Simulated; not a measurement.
The system is PbO (Litharge).

```xyz
4
Lattice="3.9900 0.0000 0.0000 0.0000 3.9900 0.0000 0.0000 0.0000 5.0100" Properties=species:S:1:pos:R:3 pbc="T T T"
Pb    1.9950    0.0000    3.8076
Pb    0.0000    1.9950    1.2024
O     1.9950    1.9950    0.0000
O     0.0000    0.0000    0.0000
```

Program: an electronic-structure code. Alike in all runs: task band structure; potentials or basis built-in PAW; cell as given; smearing fermi-dirac 0.05 eV.

Question: Order these runs on this cell by their pressure, lowest first.
A. level LDA; spin off; k mesh 7 × 7 × 6; cutoff (eV) 420
B. level BLYP; spin off; k mesh 7 × 7 × 6; cutoff (eV) 420
C. level revPBE; spin off; k mesh 7 × 7 × 6; cutoff (eV) 420
D. level r2SCAN; spin SOC, no magnetisation; k mesh 5 × 5 × 5; cutoff (eV) 500

Answer: A (-3.6 GPa), D (-0.5 GPa), C (4.9 GPa), B (6.7 GPa).

Caveats: the PAW data sets come from PBE, with cores solved anew for the run's functional, which leaves a small shift of forces and pressure; the potentials were made for another functional, which shifts forces and pressure (some runs).

Not every run made on this cell is shown here.

Cost: 4 timed runs behind this (inputs of 4 atoms) took 5.7 s to 2.6 min of wall time each, on 2 threads of Intel Xeon Platinum 8488C (Sapphire Rapids) or Intel Xeon at 2.5 GHz (Skylake/Cascade Lake). The hosts were shared, and the program was a development build.
